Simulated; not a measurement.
## LaRuSi

The computed numbers are results of r²SCAN, scalar-relativistic (no spin polarisation) in a plane-wave PAW code at 500 eV, 8×8×4 k-mesh, Gaussian smearing of 0.05 eV. The datasets are the program's generated set soft_2.

```yaml
crystal:
  lattice:
    - [4.24514, 0.00000, 0.00000]
    - [0.00000, 4.24514, 0.00000]
    - [0.00000, 0.00000, 7.18936]
  atoms:
    - { symbol: La, position: [0.50000, 0.00000, 0.68615] }
    - { symbol: La, position: [0.00000, 0.50000, 0.31385] }
    - { symbol: Si, position: [0.50000, 0.00000, 0.16238] }
    - { symbol: Si, position: [0.00000, 0.50000, 0.83762] }
    - { symbol: Ru, position: [0.00000, 0.00000, 0.00000] }
    - { symbol: Ru, position: [0.50000, 0.50000, 0.00000] }
```

The chain of runs began from a cell as deposited in COD, expanded in volume.

Cell and atoms are those of this level's equilibrium.

The cell has space group P4/nmm (read at 0.01 Å). In it the stress is 0.01, 0.01, 0.03, 0.00, 0.00, 0.00 GPa and the largest force component 0.004 eV/Å. Each change below starts from this cell, without further relaxation. Stress is in GPa, positive in compression, in the order xx, yy, zz, yz, xz, xy; energies are counted from the cell above and are free energies with the smearing's entropy, which match forces and stress in a metal.

Task: What happens when atom 4 (Si) is moved by 0.02 Å along y?

Result: The energy changes by 2.2 meV per cell, and the force on it along the shift is -0.216 eV/Å (−F/u = 10.78 eV/Å²). Stress: 0.02, 0.03, 0.04, 0.19, 0.00, 0.00.
```
atom  Fx (eV/Å)      Fy      Fz
 La1      0.000   0.051  -0.002
 La2      0.000   0.009   0.001
 Si3      0.000   0.006  -0.004
 Si4      0.000  -0.216   0.001
 Ru5      0.000   0.140   0.004
 Ru6      0.000   0.010  -0.001
```
In a harmonic crystal the energy would rise by −½F·u = ½ × 10.78 × 0.02² eV = 2.2 meV, which matches.

Task: What stress follows from an engineering strain of -2 % in zz, atoms carried along?

Result: 1.69, 1.69, 3.72, 0.00, 0.00, 0.00 GPa; the energy changes by 29.7 meV per cell.
```tsv
atom	Fx (eV/Å)	Fy	Fz
La1	0.000	0.000	-0.304
La2	0.000	0.000	0.304
Si3	0.000	0.000	0.354
Si4	0.000	0.000	-0.354
Ru5	0.000	0.000	0.000
Ru6	0.000	0.000	0.000
```
The change of the stress over the strain gives a clamped-atom stiffness of about 185 GPa for this component, a secant value that lies under the elastic constant in tension and over it in compression, by several per cent for each per cent of strain.
In a harmonic crystal the energy would rise by V(½Cε² − σ₀ε), with σ₀ the stress of the unstrained cell, = 30.3 meV, which matches.

Task: All atoms and the cell are disturbed at random:
```
CELL_PARAMETERS angstrom
4.17121 -0.02486 -0.00443
-0.02486 4.25310 0.03024
-0.00751 0.05121 7.15732
ATOMIC_POSITIONS crystal
La 0.49833 0.99081 0.67624
La 0.00631 0.47999 0.31617
Si 0.49137 0.02286 0.16038
Si 0.02513 0.50155 0.83602
Ru 0.98560 0.99949 0.00531
Ru 0.49326 0.50530 0.00587
```
Give the energy change, the stress and the forces.

Result: 277.0 meV per cell; stress 4.61, 1.35, 1.33, -1.29, 1.10, 1.11 GPa.
```
atom  Fx (eV/Å)      Fy      Fz
 La1      0.231   0.295   0.323
 La2     -0.194   0.586   0.127
 Si3     -0.009  -1.333   0.515
 Si4     -1.467  -0.122   0.020
 Ru5      0.575   0.075  -0.698
 Ru6      0.864   0.498  -0.288
```

For elements this heavy, spin–orbit coupling would shift levels and gaps; it isn't included here.

Run times: 4 timed runs behind this (r2SCAN single point; inputs of 6 atoms) needed 9.2 to 46 s of wall time each, on 4 threads of Arm Neoverse V2. Launch command: `dft run input.yaml --threads 4 --pin off --max-ram 8192MiB --backend cpu --events-out ev --progress --plain --runs-dir out`. The hosts were shared with other jobs. The program was a development build.
